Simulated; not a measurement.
# Pressure against volume: YSb

Space group Fm-3m (No. 225). a = 6.212 Å, b = 6.212 Å, c = 6.212 Å, α = 90.00°, β = 90.00°, γ = 90.00°
```json
{"atom": "Y", "site": "4b", "symmetry": "m-3m", "x": "0.5000", "y": "0.0000", "z": "0.0000"}
{"atom": "Sb", "site": "4a", "symmetry": "m-3m", "x": "0.0000", "y": "0.0000", "z": "0.0000"}
```

The runs use the primitive cell with vectors (0.000, 3.106, 3.106), (3.106, 0.000, 3.106), (3.106, 3.106, 0.000) Å, to which the k mesh refers.

The cell is the one relaxed in the Materials Project (mp-215), not relaxed further here; entries there can be hypothetical.

Spin–orbit coupling is left out, though it moves levels of the heavy atoms by tenths of an eV or more.

Methods: DFT, PBE, all-electron LAPW, scalar-relativistic; DFT, PBE, PAW with the program's default frozen-core files, scalar-relativistic.

For LAPW: a Γ-centred 10×10×10 k mesh, Fermi–Dirac smearing of 0.05 eV, basis error target 0.25 meV/atom, no spin polarisation. PAW takes a cutoff of 420 eV at this cell. The runs share mesh, smearing and spin set-up. Plane-wave (PAW) pressures include the program's estimate of the Pulay term.

The cell above is scaled evenly, with fractional coordinates and shape held.

```
V/V(cell)  V (Å³/atom)  P, LAPW (GPa)  P, PAW (GPa)  free energy over the lowest listed, PAW (meV/atom)
   0.9405       28.176           3.89          3.89                                                19.3
   0.9700       29.059           1.71          1.70                                                 4.0
   1.0000       29.958          -0.21         -0.21                                                 0.0
   1.0300       30.857          -1.85         -1.85                                                 5.9
   1.0600       31.756              ?             ?                                                   ?
```

(1) Fill in the row V/V(cell) = 1.0600.

(2) What do Birch–Murnaghan fits to the pressures give?

Answers

(1) P, LAPW (GPa) = -3.26, P, PAW (GPa) = -3.26, free energy over the lowest listed, PAW (meV/atom) = 20.4.

(2) LAPW: V0 = 29.85 Å³/atom, B0 = 60 GPa, B0′ = 4.0; PAW: V0 = 29.85 Å³/atom, B0 = 60 GPa, B0′ = 4.0.

Timing: 10 timed runs behind this (inputs of 2 atoms) took 3.8 to 23 s of wall time each (median 14 s), on one thread (processor not recorded). The program was a development build.
